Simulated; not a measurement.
Method: DFT PBE, scalar-relativistic, plane waves, PAW. Cutoff 420 eV, Γ-centred meshes of about 0.25 Å⁻¹ or finer for metals and 0.3 Å⁻¹ for insulators (2π included), Gaussian smearing. These runs have no spin polarisation.

This relaxed CoSi cell comes from a structure search over trial cells.

```xyz
8
Lattice="4.4307 0.0000 0.0000 0.0000 4.4307 0.0000 0.0000 0.0000 4.4307" Properties=species:S:1:pos:R:3 pbc="T T T"
Co    0.6412    0.6412    0.6412
Co    2.8565    1.5742    3.7896
Co    3.7896    2.8565    1.5742
Co    1.5742    3.7896    2.8565
Si    3.7357    3.7357    3.7357
Si    1.5203    2.9104    0.6951
Si    0.6951    1.5203    2.9104
Si    2.9104    0.6951    1.5203
```

Problem. Is it a true minimum?

Solution. As far as tested, yes. The phonons at Γ show no imaginary mode. (Phonon run: 8×8×8 k mesh, Gaussian smearing of 0.10 eV.) After random moves of the atoms it relaxes back. Other q points weren't tested. The optical modes at Γ run from 185 to 421 cm⁻¹. The cell is of the FeSi (B20) type. Co is surrounded by 7 Si at 2.31–2.43 Å and 6 Co at 2.72 Å; Si is surrounded by 7 Co at 2.31–2.43 Å and 6 Si at 2.74 Å. It has the structure into which a cell as deposited in COD relaxes.

Spin polarisation was left out, though Co can carry moments; a magnetic state may lie lower. Phonons of metals hang on the k mesh and the smearing.

Wall time of the runs, where recorded: PBE cell relaxation (2 runs, 8 atoms), 2.3 to 4.4 min each on one thread; PBE phonon run, 4.1 min on 3 threads. They ran on Intel Xeon at 2.5 GHz (Skylake/Cascade Lake). Each time covers all that its run computed. The hosts were shared, and the program was a development build.
